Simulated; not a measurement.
Crystal: BaC2.

```
Ba C
1.0
    -2.20352    2.20352    3.63449
     2.20352   -2.20352    3.63449
     2.20352    2.20352   -3.63449
Ba C
1 2
Direct
  0.00000 0.00000 0.00000
  0.41299 0.41299 0.00000
  0.58701 0.58701 0.00000
```

The cell comes from a database or a generator and needn't be the stable form of this composition.

| Property | Result |
| --- | --- |
| Program | unnamed code |
| Task | relaxation of cell and atoms |
| Functional | PBEsol |
| Potentials or basis | built-in PAW |
| Cutoff | 420 eV (not typed: the program's choice for these potentials) |
| k mesh | 9 × 9 × 9 |
| Occupations | fermi-dirac, width 0.05 eV |
| Spin | no spin polarisation |

At the start: volume 23.53 Å³/atom.

How do energy, volume and symmetry change on relaxing?

It ends after 7 steps and the volume is 22.25 Å³/atom (-5.5 %); space group I4/mmm (No. 139, to 0.05 Å).

The path:
| step | energy change (eV) | largest force (eV/Å) | volume (Å³) |
| --- | --- | --- | --- |
| 1 | 0.0000 | 0.0629 | 70.59 |
| 2 | -0.0305 | 0.0897 | 67.22 |
| 3 | -0.0314 | 0.0006 | 66.76 |
| 4 | -0.0313 | 0.0000 | 66.80 |
| 5 | -0.0285 | 0.0032 | 66.80 |
| 6 | -0.0286 | 0.0003 | 66.74 |
| 7 | -0.0285 | 0.0003 | 66.74 |

Final structure:
```xyz
3
Lattice="-2.1573 2.1573 3.5851 2.1573 -2.1573 3.5851 2.1573 2.1573 -3.5851" Properties=species:S:1:pos:R:3 pbc="T T T"
Ba    0.0000    0.0000    0.0000
C     0.0000    0.0000    2.9543
C     0.0000    0.0000    4.2160
```

Caveat: the plane-wave basis is chosen anew once the cell has moved, so the energies of steps on either side of that aren't comparable; the PAW data sets come from PBE, with cores solved anew for the run's functional, which leaves a small shift of forces and pressure.

Cost: the PBEsol cell relaxation behind this (3 atoms in its input) took 19 s (wall time) on 2 threads of Intel Xeon Platinum 8375C (Ice Lake), with a peak memory of 0.47 GiB. Launch command: `dft run input.yaml --threads 2 --pin off --max-ram 5632MiB --backend cpu --events-out ev --progress --plain --runs-dir out`. The host was shared with other jobs. The program was a development build.
